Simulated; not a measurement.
Space group Fd-3m:1 (No. 227). a = 7.348 Å, b = 7.348 Å, c = 7.348 Å, α = 90.00°, β = 90.00°, γ = 90.00°
```tsv
atom	site	symmetry	x	y	z
Li	8a	-43m	0.5000	0.0000	0.5000
Pt	16d	.-3m	0.1250	0.6250	0.1250
```

Equation of state of this LiPt2 structure (not necessarily the ground state), with shape and atoms relaxed at each volume where symmetry leaves them free. It has no gap at any of these volumes. Level of theory: DFT PBEsol, scalar-relativistic, plane waves, PAW.

Plane waves to 420 eV, a k mesh through Γ of 8×8×8 on the computed 6-atom cell and Gaussian smearing (0.10 eV); no spin polarisation.

| V (Å³/atom) | E − E(largest V) (meV/atom) | P (GPa) |
| --- | --- | --- |
| 14.545 | 82.01 | 27.13 |
| 15.041 | 11.99 | 18.41 |
| 15.536 | -33.34 | 11.13 |
| 16.032 | -58.08 | 5.06 |
| 16.528 | -65.63 | 0.00 |
| 17.024 | -58.84 | -4.22 |
| 17.520 | -40.11 | -7.74 |
| 18.181 | 0.00 | -11.51 |

Task: Fit a third-order Birch–Murnaghan equation to E(V).

Result: V0 = 16.53 Å³/atom, B0 = 154 GPa, B0' = 5.0.

Spin-orbit coupling is left out, which matters for the bands of heavy elements.

Cost: 8 runs of about 0.67 core-minutes in all, on Intel Xeon 6975P-C (Granite Rapids) (shared hosts).